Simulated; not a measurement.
Sn2Ir: the effect of functional

The system is Sn2Ir.

```
Ir Sn
1.0
     0.00000    3.14773    3.14773
     3.14773    0.00000    3.14773
     3.14773    3.14773    0.00000
Ir Sn
1 2
Direct
  0.00000 0.00000 0.00000
  0.75000 0.75000 0.75000
  0.25000 0.25000 0.25000
```

The cell isn't the ideal one: volume scaled by 0.98.

Alike in all runs:

| Quantity | Value |
| --- | --- |
| Program | unnamed code |
| Task | single point |
| Potentials or basis | built-in PAW |
| k mesh | 7 × 7 × 7 |
| Occupations | fermi-dirac, width 0.05 eV |
| Spin | no spin polarisation |

| functional | cutoff | pressure (GPa) |
| --- | --- | --- |
| LDA | 420 eV (not typed: the program's choice for these potentials) | ? |
| PBEsol | 420 eV (not typed: the program's choice for these potentials) | 3.0 |
| r2SCAN | 500 eV (not typed: the program's choice for these potentials) | 4.6 |

Question: What does the run with functional LDA give?

Answer: Pressure 0.1 GPa.

Caveats: the PAW data sets come from PBE, with cores solved anew for the run's functional, which leaves a small shift of forces and pressure.

Runs at the PBE level aren't shown here.

Wall time of the runs with 3 atoms in the input: LDA single point, 0.46 s; PBEsol single point, 0.47 s; r2SCAN single point, 1.4 s. They ran on 2 threads of AMD EPYC 9R45 (Zen 5). Each time covers all that its run computed. The hosts were shared with other jobs. The program was a development build.
